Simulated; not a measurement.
Set up this calculation, as the native input.

| Property | Result |
| --- | --- |
| Task | projected density of states |
| Functional | r2SCAN0 |
| Potentials or basis | built-in PAW |
| Cutoff | 500 eV (not typed: the program's choice for these potentials) |
| k mesh | 5 × 5 × 5 |
| Occupations | fermi-dirac, width 0.05 eV |
| Spin | no spin polarisation |

NbRu:

```
CELL_PARAMETERS angstrom
3.00000 0.00000 0.00000
0.00000 3.00000 0.00000
0.00000 0.00000 3.38000
ATOMIC_POSITIONS crystal
Ru 0.50000 0.50000 0.50000
Nb 0.00000 0.00000 0.00000
```

The input as run:

input.yaml

```yaml
crystal:
  lattice:
    - [3.0, 0.0, 0.0]
    - [0.0, 3.0, 0.0]
    - [0.0, 0.0, 3.38]
  atoms:
    - { symbol: Ru, position: [0.5, 0.5, 0.5] }
    - { symbol: Nb, position: [0.0, 0.0, 0.0] }
hamiltonian:
  xc: r2scan0
  pseudopotentials: { kind: paw }
kpoints:
  mp_grid: { grid: [5, 5, 5] }
scf:
  occupations: { method: fermi_dirac, width: 0.05 }
  n_extra_bands: 6
output:
  forces: true
  stress: true
  eigenvalues: true
  dos: { projected: true, de: 0.05 }
  write_density: true
  write_potential: true
  elf: true
  volumetric_format: npy
```

Potentials or basis: built-in PAW.

The run is started by

```bash
$ dft run input.yaml --threads 2 --pin off --max-ram 5632MiB --backend cpu --events-out ev --progress --plain --runs-dir out
```

Results of the run:

```
Pressure                             : 4.7 GPa
Band gap on the k mesh               : none (metal or under the smearing width)
Density of states at the Fermi level : 1.32 states/eV per cell
```

Caveat: the k mesh is coarse (spacing up to 0.42 Å⁻¹), so the values aren't converged, least of all with exact exchange; the PAW data sets come from PBE, with cores solved anew for the run's functional, which leaves a small shift of forces and pressure; the density of states is complete only up to the lowest level of the last band computed; the thresholds are loose for stress.

Wall time 12 s on 2 threads of AMD EPYC 9R45 96-Core Processor (Zen 5) (shared host), peak memory 1.1 GiB.
